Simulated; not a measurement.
HgO (P3_221) from a database structure was relaxed with 3 functionals in a PAW code, cell and atoms free, the symmetry of the start kept (meshes: PBE-D3(BJ) 12×12×4, r2SCAN+rVV10 12×12×4, PBE-D4 12×12×4). Calculated for a static, non-magnetic cell.

The PBE-D4 result:
```
Hg O
1.0
     3.65998    0.00000    0.00000
    -1.82999    3.16964    0.00000
     0.00000    0.00000    8.84343
Hg O
3 3
Direct
  0.76861 0.76861 0.00000
  0.23139 0.00000 0.66667
  0.00000 0.23139 0.33333
  0.44670 0.44670 0.50000
  0.55330 0.00000 0.16667
  0.00000 0.55330 0.83333
```

The symmetry is P3_221 (No. 154, trigonal); a = 3.660 Å, c = 8.843 Å in the conventional setting, 17.10 Å³ an atom. Around Hg lie 2 O at 2.04 Å; around O lie 2 Hg at 2.04 Å.

Problem. What lattice does r2SCAN+rVV10 give?

Solution. a = 3.567 Å, c = 8.743 Å; the volume differs by -6.1 % from PBE-D4's. Around Hg lie 2 O at 2.04 Å; around O lie 2 Hg at 2.04 Å.

Problem. How does the cell change with PBE-D3(BJ)?

Solution. a = 3.663 Å, c = 8.842 Å; the volume differs by +0.2 % from PBE-D4's. Hg has 2 O at 2.04 Å; O has 2 Hg at 2.04 Å.

Wall-clock times with 6 atoms in the input: PBE band structure, 9.1 s; PBE-D4 relaxation, 14 s; PBE-D3(BJ) relaxation, 42 s; r2SCAN+rVV10 relaxation, 82 s. They ran on 4 threads of Arm Neoverse V2. This isn't a like-for-like benchmark. The hosts were shared with other jobs. The program was a development build.
